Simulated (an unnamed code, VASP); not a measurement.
TiNi in VASP and in the unnamed code

```
Ti Ni
1.0
     2.98807    0.00000    0.00000
     0.00000    2.98807    0.00000
     0.00000    0.00000    2.98807
Ti Ni
1 1
Direct
  0.50000 0.50000 0.50000
  0.00000 0.00000 0.00000
```

The cell comes from a database or a generator and needn't be the stable form of this composition.

Alike in both runs: task relaxation of cell and atoms; functional PBE; k mesh 14 × 14 × 14; occupations gaussian, width 0.1 eV; collinear spin.

|  | VASP | unnamed code |
| --- | --- | --- |
| version | VASP 6.6.1 | unnamed code |
| potentials or method | VASP PAW PBE potentials, release 64 (Ti_sv, Ni) | scalar-relativistic, plane waves, PAW |
| plane-wave cutoff (eV) | 600 | 420 |
| valence electrons in the cell | 22 | 30 |

VASP gave:

| Quantity | Value |
| --- | --- |
| gap on the k mesh at the Fermi level, each at its own relaxed structure (eV) | none |
| net moment per atom (μB) | 0.00 |
| relaxed volume (Å³/atom) | 13.64 |
| relaxed cell length with the largest relative difference (Å) | 3.010 |
| energy change over the relaxation (meV/atom) | -3 |

Problem. Estimate the unnamed code's values.

Solution. gap on the k mesh at the Fermi level, each at its own relaxed structure (eV): none; net moment per atom (μB): 0.00; relaxed volume (Å³/atom): 13.65; relaxed cell length with the largest relative difference (Å): 3.011; energy change over the relaxation (meV/atom): -4.

A gap of «none» marks a metal or a gap that the smearing closes. The two sets of potentials don't hold the same shells in valence. The unnamed code warned: «seeded_moment_not_kept».

How long it took:

- unnamed code: 43 s of wall time on 1 thread of an Arm Neoverse V1, started by `dft run input.yaml --threads 1 --pin off --max-ram 2560MiB --backend cpu --events-out ev --progress --plain --runs-dir out`.

Each time is that of a single run on a host shared with other jobs, which can slow it. The unnamed code's time covers its whole relaxation, of 4 steps. The unnamed code was a development build. These times show the scale of the cost.
